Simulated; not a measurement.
# TiSe2: stress in a strained cell, part 2 of 2

TiSe2 is deformed so: zz strain of +2 %. What stress and forces result, by LAPW, PAW and all-electron datasets made for the crystal?

DFT PBEsol; a database cell (COD). «Crystal datasets» are all-electron PAW datasets made for this crystal. The steps go on from the part before.

### 5 Datasets made for this crystal

A COD entry behind a cell of this session may itself be a prediction, so a difference from it is no test against experiment.

input.yaml reads:

```yaml
crystal:
  lattice:
    - [3.5360018066, 0.0, 0.0]
    - [-1.7680009033, 3.0622673924, 0.0]
    - [0.0, 0.0, 6.12408]
  atoms:
    - { symbol: Ti, position: [0.0, 0.0, 0.0] }
    - { symbol: Se, position: [0.3333333333, 0.6666666667, 0.2552] }
    - { symbol: Se, position: [0.6666666667, 0.3333333333, 0.7448] }
kpoints:
  mp_grid: { grid: [12, 12, 6] }
scf:
  occupations: { method: fermi_dirac, width: 0.03 }
hamiltonian:
  xc: pbesol
  pseudopotentials: { kind: all_electron, datasets: crystal }
output:
  forces: true
  stress: true
  eigenvalues: true
  efg: { contact_densities: true }
```

The run is started by

```bash
$ dft run input.yaml --threads 1 --pin off --max-ram 6144MiB --backend cpu --events-out ev --progress --plain --runs-dir out
```

What it wrote:

```text
hamiltonian.pseudopotentials.datasets: crystal makes datasets for this crystal and solves the spheres of its atoms anew in each pass: cutoff 220.0 eV, the density's 1100.0 eV; for an error of 0.50 meV an atom under PBE, 1.5 meV for the cell; an energy difference from a run of another recipe may be off by several times the error for the cell, under r2SCAN by more, where some 0.1 meV an atom stays at smaller errors; Ti in spheres of 1.376 Å, 4 of its electrons in bands, 8 on its site; Se in spheres of 1.191 Å, 6 of its electrons in bands, 10 on its site; only band paths and densities of states list, in semicore columns, the levels of the semicore shells that are solved separately: 3s of Ti, 3p of Ti, 3d of Se
Engine: dft
Pseudopotentials: kind: all_electron
Pseudopotential: Ti, paw, valence charge 12, recommended cutoff 220 eV (normal), Koelling and Harmon's equation, gaussian nucleus
Pseudopotential: Se, paw, valence charge 16, recommended cutoff 220 eV (normal), Koelling and Harmon's equation, gaussian nucleus
Functional definition: PBEsol
  exchange = pbesol_x
  correlation = pbesol_c
Crystal: 3 atoms, lattice volume = 66.313 Å³
Basis set: ecut = 220 eV, 513 PW (Γ), exchange–correlation on 40×40×72 points (8 copies of the dense FFT grid, shifted against one another)
Bands: 12, of which v1, the nominal top of the filled ones, is band 8 counted from 1 (7 counted from 0)
Symmetry: 12 space group operations
Space group: P-3m1 (ITA 164), of the structure as read, at distance tolerance 4.0e-5 Å
k-points: 100 of 864
Non-local potential: Ti, projectors of the file, l = 0: 1, l = 1: 1, l = 2: 2
Non-local potential: Se, projectors of the file, l = 0: 1, l = 1: 2
PAW form: soft (Blöchl's): semilocal exchange-correlation on the pseudo side does not see the compensation charge
PAW one-centre angular grid: Ti, 590 points (default); XC on its mesh's 1951 points in the sphere
PAW one-centre angular grid: Se, 110 points (default); XC on its mesh's 1855 points in the sphere
Initial density: superposition of atomic densities (neutral atoms: chi_scale 0, normalization atom)
Initial wavefunctions: pseudopotential atomic-orbital guess
Functional: x = pbesol(κ = 0.804, μ = 0.12345679012345678), c = pbesol(β = 0.046)
iter 1 solved again at ethr=1.26e-2 eV; its pass at ethr=1.00e-1 eV (dr2=2.02e0 eV) is discarded
SCF iter   1: F=—  HF=-155373.021383 eV  |F-HF|=—  |Δ(HF+E_count)|=         —  Δρ=5.04e-2  dr2=2.11e0  ethr=1.26e-2  ⟨swp⟩=2.0  Hψ=6475  notcnv=0
preconditioner: auto → Kerker (q_TF=auto, 2.153 Å⁻¹)  [metal: Δε(μ)=0.022 eV  Ē_g=7.291 eV  σ=0.030 eV  W_gap=0.18  n_scr=10 (ndim 8)  ℏωp=18.2 eV  f_vac=0.000  D(μ)=0.43/eV (n_scr^D=2)]
SCF iter   2: F=—  HF=-155372.734318 eV  |F-HF|=—  |Δ(HF+E_count)|=   2.87e-1  Δρ=2.64e-2  dr2=1.37e0  ethr=1.26e-2  ⟨swp⟩=3.5  Hψ=2937  notcnv=0
SCF iter   3: F=—  HF=-155372.642156 eV  |F-HF|=—  |Δ(HF+E_count)|=   9.22e-2  Δρ=1.34e-2  dr2=2.98e-1  ethr=8.59e-3  ⟨swp⟩=2.0  Hψ=2401  notcnv=0
SCF iter   4: F=—  HF=-155372.589236 eV  |F-HF|=—  |Δ(HF+E_count)|=   5.29e-2  Δρ=5.98e-3  dr2=3.61e-2  ethr=1.87e-3  ⟨swp⟩=3.4  Hψ=3768  notcnv=0  defer=1
SCF iter   5: F=—  HF=-155372.588044 eV  |F-HF|=—  |Δ(HF+E_count)|=   1.19e-3  Δρ=2.60e-3  dr2=1.83e-2  ethr=2.26e-4  ⟨swp⟩=3.1  Hψ=2540  notcnv=0  defer=4
SCF iter   6: F=—  HF=-155372.589363 eV  |F-HF|=—  |Δ(HF+E_count)|=   1.32e-3  Δρ=2.16e-3  dr2=1.05e-2  ethr=1.15e-4  ⟨swp⟩=2.0  Hψ=2341  notcnv=0  defer=2
SCF iter   7: F=—  HF=-155372.588561 eV  |F-HF|=—  |Δ(HF+E_count)|=   8.02e-4  Δρ=9.19e-4  dr2=2.14e-3  ethr=6.55e-5  ⟨swp⟩=2.0  Hψ=2075  notcnv=0  defer=2
iter 8 solved again at ethr=1.49e-7 eV; its pass at ethr=1.34e-5 eV (dr2=2.39e-5 eV) is discarded
SCF iter   8: F=—  HF=-155372.588439 eV  |F-HF|=—  |Δ(HF+E_count)|=   1.22e-4  Δρ=9.18e-5  dr2=1.22e-5  ethr=1.49e-7  ⟨swp⟩=4.0  Hψ=5755  notcnv=0  defer=2
eigensolver tolerance schedule: the retry pair's looser diagonalisation over-reported the residual by 0.96 of it (diagonalisation noise at 0.98 of the residual, at the tolerance the schedule requests for it); recorded, not acted on — ethr = c·dr2/N_el stays at c = 1.0e-1
SCF iter   9: F=—  HF=-155372.588442 eV  |F-HF|=—  |Δ(HF+E_count)|=   2.47e-6  Δρ=3.21e-5  dr2=1.94e-6  ethr=7.62e-8  ⟨swp⟩=2.8  Hψ=2133  notcnv=0  defer=2
SCF iter  10: F=—  HF=-155372.588443 eV  |F-HF|=—  |Δ(HF+E_count)|=   9.45e-7  Δρ=1.37e-5  dr2=4.03e-7  ethr=1.21e-8  ⟨swp⟩=3.2  Hψ=2656  notcnv=0  defer=2
SCF iter  11: F=-155372.588443 eV  HF=-155372.588443 eV  |F-HF|=2.52e-8  |Δ(HF+E_count)|=   1.20e-8  Δρ=4.57e-6  dr2=4.64e-8  ethr=2.52e-9  ⟨swp⟩=2.1  Hψ=2025  notcnv=0  defer=2
SCF 1 converged in 11 iterations: F = -155372.588434 eV  dr2 = 4.64e-8
  Residual-converged pass: ⟨swp⟩=4.8  Hψ=3702  notcnv=0  max |occ|·‖R‖ = 6.4e-6 eV (tolerance 6.5e-6 eV)  dr2=3.75e-8  dr2_onsite=5.62e-9  max |Δocc| = 3.9e-9
SCF converged after 11 iterations
Free energy (F): -155372.588434 eV
Harris-Foulkes:  -155372.588434 eV  (|F-HF|=2.52e-8)
Internal energy: -155372.585398 eV  (E = F + TS)
E sigma→0 (E₀):  -155372.586916 eV
Entropy (-TS):   -0.003036 eV (-1.012 meV/atom)
Past the cutoff: the bands carry plane waves up to 1.75 times it, of which those up to 1.5 times it add -0.000476 eV an atom, each by itself; the spheres take 0.000141 eV an atom off the energy for waves past 1.75 times it
By the cutoff:   a pressure is off by up to 0.006 GPa (1.2 times the spheres' own share and the shells' term, over an atom's volume, and 0.004 GPa: a bound that held against runs at twice the plane waves)
Past the cutoffs: a stress includes 0.0024 GPa for waves and charges beyond them, in addition to the slope of what the spheres take
In the spheres:  the bands' charges fall short by 3.6e-7 e at most (sound up to 1e-3), those of shells solved beside the bands by 4.1e-7 e (sound up to 5e-4)
Fermi energy:    9.753299 eV
--- Per-component energies (eV) ---
  The terms above E_closure are by the made datasets' own strengths, without shells solved beside the bands.
--- Forces (eV/Å), atoms counted from 1 ---
  atom   1  Ti    -0.00000000     0.00000000     0.00000000
  atom   2  Se     0.00000000     0.00000000    -0.38533956
  atom   3  Se     0.00000000    -0.00000000     0.38533956
  max |Σ_I F_I| component: 4.63e-18 eV/Å
--- Stress (GPa, compression-positive) ---
       -3.794995      -0.000000      -0.000000
       -0.000000      -3.794995      -0.000000
       -0.000000      -0.000000      -3.806740
  P = ⅓ Tr σ = -3.7989 GPa (-37.989 kbar)
  It holds what live shells' own plane waves past their cutoff add
--- PAW observables at the nuclei: V_zz in 10²¹ V/m², potentials from the cell's mean, atoms counted from 1 ---
  atom   1  Ti V_zz =    -2.546860   η = 0.0000   by run symmetry: allowed
            electrostatic potential = -2524.627504 V   contact ρ = 56685.231534 e/Å³
  atom   2  Se V_zz =    -2.871506   η = 0.0000   by run symmetry: allowed
            electrostatic potential = -4709.133304 V   contact ρ = 262470.253680 e/Å³
  atom   3  Se V_zz =    -2.871506   η = 0.0000   by run symmetry: allowed
            electrostatic potential = -4709.133304 V   contact ρ = 262470.253680 e/Å³
--- Band table (eV; the first three rows and the last of 100) ---
  k-point 0: bands = ["-4.0822", "-2.7612", "4.4920", "7.6138", "7.6138", "9.8360", "10.2489", "10.2489", "10.3087", "10.3087"]
  k-point 1: bands = ["-4.0209", "-2.8627", "4.7376", "7.6257", "7.6257", "9.0865", "10.2393", "10.2393", "10.2640", "10.2640"]
  k-point 2: bands = ["-3.8566", "-3.1041", "5.3897", "7.6504", "7.6504", "7.9455", "10.1574", "10.1574", "10.2414", "10.2414"]
  k-point 99: bands = ["-2.3552", "-2.3552", "5.5936", "5.5936", "6.0046", "6.6869", "7.6990", "7.6990", "10.9139", "11.0085"]
```

Run time: 22 s. Hardware: 1 thread of Arm Neoverse V2, shared host; peak memory 0.72 GiB.

This run gives: pressure -3.80 GPa; no gap; largest force 0.385 eV/Å; Vzz Ti1 -2.55 (η = 0.00), Se2 -2.87 (η = 0.00) (10²¹ V/m²).

### 6 Stress and forces compared

Stress (GPa, compression positive):

```
          method     xx     yy     zz    yz    xz    xy
            LAPW  -3.79  -3.79  -3.80  0.00  0.00  0.00
             PAW  -3.79  -3.79  -3.80  0.00  0.00  0.00
crystal datasets  -3.79  -3.79  -3.81  0.00  0.00  0.00
```

Forces (eV/Å):

```
atom  LAPW x  LAPW y  LAPW z  PAW x  PAW y   PAW z  crystal datasets x  crystal datasets y  crystal datasets z
 Ti1   0.000   0.000   0.000  0.000  0.000   0.000               0.000               0.000               0.000
 Se2   0.000   0.000  -0.386  0.000  0.000  -0.385               0.000               0.000              -0.385
 Se3   0.000   0.000   0.386  0.000  0.000   0.385               0.000               0.000               0.385
```

| method | pressure (GPa) | largest force (eV/Å) | Vzz Ti1 (10²¹ V/m²) | Vzz Se2 (10²¹ V/m²) | SCF cycles, all passes |
| --- | --- | --- | --- | --- | --- |
| LAPW | -3.79 | 0.386 | – | – | 8 |
| PAW | -3.79 | 0.385 | -2.56 | -2.82 | 6 |
| crystal datasets | -3.80 | 0.385 | -2.55 | -2.87 | 11 |

### 7 Outcome

This closing draws on all 2 parts.

| quantity | value |
| --- | --- |
| pressure | LAPW -3.79, PAW -3.79, crystal datasets -3.80 GPa |
| largest shear or deviatoric stress (LAPW) | 0.01 GPa |

What this shows: The largest part of the stress beyond the pressure is 0.01 GPa in size, in the zz component; the atoms are carried along and not relaxed. No run of the undeformed cell stands beside it, so the pressure holds what the given cell had before the change. PAW: stress within 0.01 GPa of LAPW, forces within 1 meV/Å. Crystal datasets: stress within 0.01 GPa of LAPW, forces within 1 meV/Å.
